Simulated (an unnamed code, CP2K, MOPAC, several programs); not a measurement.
Energy against volume for Ca2AsI (started from an entry of an open crystallographic database), at fixed shape and fractional coordinates, computed by several methods (PBE and r2SCAN, where shown, with plane waves in the unnamed code); the cell shown is that of r2SCAN. With free coordinates or axes held, a curve is too stiff, and on another method's shape its minimum isn't the method's own volume. Space group R-3m (No. 166), trigonal; a = 4.383 Å, c = 22.372 Å in the conventional setting, 31.02 Å³ an atom. Ca is surrounded by 3 As at 2.91 Å and 3 I at 3.41 Å; As is surrounded by 6 Ca at 2.91 Å; I is surrounded by 6 Ca at 3.41 Å. (Simulation; spin polarisation is off.) Energies count from each curve's lowest point; fits are third-order Birch-Murnaghan.

Space group R-3m:H (No. 166). a = 4.383 Å, b = 4.383 Å, c = 22.372 Å, α = 90.00°, β = 90.00°, γ = 120.00°

| atom | site | symmetry | x | y | z |
| --- | --- | --- | --- | --- | --- |
| Ca | 6c | 3m | 0.3333 | 0.6667 | 0.8978 |
| As | 3b | -3m | 0.6667 | 0.3333 | 0.8333 |
| I | 3a | -3m | 0.0000 | 0.0000 | 0.0000 |

PM7 (MOPAC), on the shape of the cell shown, as a cluster of 108 atoms at the zone centre:
```
V (Å³/atom)  E (meV/atom)
     27.300        704.54
     29.161        375.52
     31.023        177.78
     32.884         61.59
     34.745          0.00
```
The lowest point is an end point, so the minimum isn't bracketed.

light PBE (260 eV, its own mesh), on the shape of the cell shown:
```tsv
V (Å³/atom)	E (meV/atom)
28.541	30.01
29.782	10.44
31.023	3.32
32.263	0.00
33.504	10.53
34.745	30.45
```
The points scatter about a smooth fit, as a low cutoff and a light mesh can make them, so no fit is quoted.

PBE/SZV (CP2K), on the shape of the cell shown:
```csv
V (Å³/atom),E (meV/atom)
27.300,319.80
29.161,174.10
31.023,80.94
32.884,26.30
34.745,0.00
```
The lowest point is an end point, so the minimum isn't bracketed.

PBE, on the shape of its own relaxed cell:
```csv
V (Å³/atom),E (meV/atom)
29.563,13.71
30.507,3.21
31.450,0.00
32.394,3.04
33.337,11.44
```
V₀ = 31.44 Å³ an atom and B₀ = 35 GPa.

PBE/DZVP (CP2K), on the shape of the cell shown:
```
V (Å³/atom)  E (meV/atom)
     27.300         88.85
     29.161         26.01
     31.023          0.00
     32.884          1.19
     34.745         22.60
```
V₀ = 31.84 Å³ an atom and B₀ = 35 GPa.

Wall time of the runs, where recorded: PBE single point in the unnamed code (11 runs, 4 atoms), 0.77 to 3.9 s each on 2 threads. They ran on Arm Neoverse V2. The times give a sense of scale. The hosts were shared, and the unnamed code was a development build.
